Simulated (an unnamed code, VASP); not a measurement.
**One calculation of RbCl, two programs**

The input INCAR:

```
PREC = Accurate ; ENCUT = 520
EDIFF = 1E-7 ; ISMEAR = -1
SIGMA = 0.02 ; LREAL = F
LASPH = T ; NELM = 100
ALGO = Normal ; ISIF = 2
LWAVE = F ; LCHARG = F
GGA = PE ; NBANDS = 15
```

KPOINTS

```
Automatic mesh
0
Gamma
  7 7 7
```

Contents of POSCAR:

```
RbCl
1.0
    3.8191627574      0.0000000000      0.0000000000
    0.0000000000      3.8191627574      0.0000000000
    0.0000000000      0.0000000000      3.5923200000
Rb Cl
1 1
Direct
    0.0000000000      0.0000000000      0.0000000000
    0.5000000000      0.5000000000      0.5000000000
```

Input for the unnamed code:

```yaml
crystal:
  lattice:
    - [3.8191627574, 0.0, 0.0]
    - [0.0, 3.8191627574, 0.0]
    - [0.0, 0.0, 3.59232]
  atoms:
    - { symbol: Rb, position: [0.0, 0.0, 0.0] }
    - { symbol: Cl, position: [0.5, 0.5, 0.5] }
kpoints:
  mp_grid: { grid: [7, 7, 7] }
scf:
  occupations: { method: fermi_dirac, width: 0.02 }
hamiltonian:
  xc: pbe
  pseudopotentials: { kind: all_electron, lapw: { basis_error: 0.0005 } }
output:
  forces: true
  stress: true
  eigenvalues: true
```

Change from the starting cell: z stretched by -4 % at fixed volume.

Alike in both runs: task single point; functional PBE; k mesh 7 × 7 × 7; occupations fermi-dirac, width 0.02 eV; no spin polarisation.

|  | VASP | unnamed code |
| --- | --- | --- |
| version | VASP 6.6.1 | unnamed code |
| potentials or method | VASP PAW PBE potentials, release 64 (Rb_sv, Cl) | all-electron LAPW, scalar-relativistic |
| plane-wave cutoff (eV) | 520 | see its input |

VASP gave:

```
gap on the k mesh at the Fermi level (eV)       : 5.46
pressure (GPa)                                  : 5.5
largest component of the traceless stress (GPa) : 1.75
```

Question: Which values does the unnamed code return?

Answer: gap on the k mesh at the Fermi level (eV): 5.47; pressure (GPa): 5.5; largest component of the traceless stress (GPa): 1.75.

The unnamed code ran all-electron here, so the differences hold the error of VASP's frozen core and of both bases.

Caveats: an odd mesh through Γ misses points on the zone boundary, where band edges often lie.
